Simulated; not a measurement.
**TiPd under changes of volume**

One of the cells (15.313 Å³/atom); the others are scaled copies at fixed shape and fractional positions:

```
Pd Ti
1.0
     2.81471    0.00000    0.00000
     0.00000    2.81471    0.00000
     0.00000    0.00000    3.86576
Pd Ti
1 1
Direct
  0.50000 0.50000 0.50000
  0.00000 0.00000 0.00000
```

The cell comes from a database or a generator and needn't be the stable form of this composition.

```yaml
Program: an electronic-structure code
Functional: r2SCAN
Potentials_or_basis: all-electron LAPW, scalar-relativistic
Cutoff: 253 eV (chosen from the basis error)
Basis_error_allowed: 0.001 eV/atom
k_mesh: 9 × 9 × 7
Occupations: fermi-dirac, width 0.05 eV
Spin: no spin polarisation
```

```tsv
volume (Å³/atom)	energy over the lowest point (meV/atom)	pressure (GPa)
14.395	31.09	11.8
14.701	12.97	7.4
15.007	?	?
15.313	0.00	-0.2
15.620	3.59	-3.4
15.926	12.96	-6.3
16.232	27.49	-8.8
```

**Question.** What does the run at 15.007 Å³/atom give?

**Answer.** Energy over the lowest point 2.87 meV/atom; pressure 3.4 GPa.

Worked out: A Birch-Murnaghan fit of order 3 (a polynomial in V^(-2/3)) to the other rows has its minimum at 15.29 Å³/atom with B0 = V·E''(V) = 170 GPa and B' = 4.5 at fixed shape and positions, which overstates the stiffness. It gives 2.88 meV/atom at 15.007 Å³/atom, against the run's 2.87, and -dE/dV = 3.3 GPa, against 3.4.

Energies are extrapolated to zero smearing.

Timing: 7 timed runs behind this (r2SCAN single point; inputs of 2 atoms) took 24 to 29 s of wall time each (median 26 s), on one thread of Intel Xeon at 2.7 GHz. Launch command: `dft run input.yaml --threads 1 --pin off --max-ram 3072MiB --backend cpu --events-out ev --progress --plain --runs-dir out`. The hosts were shared, so the times are rough. The program was a development build.
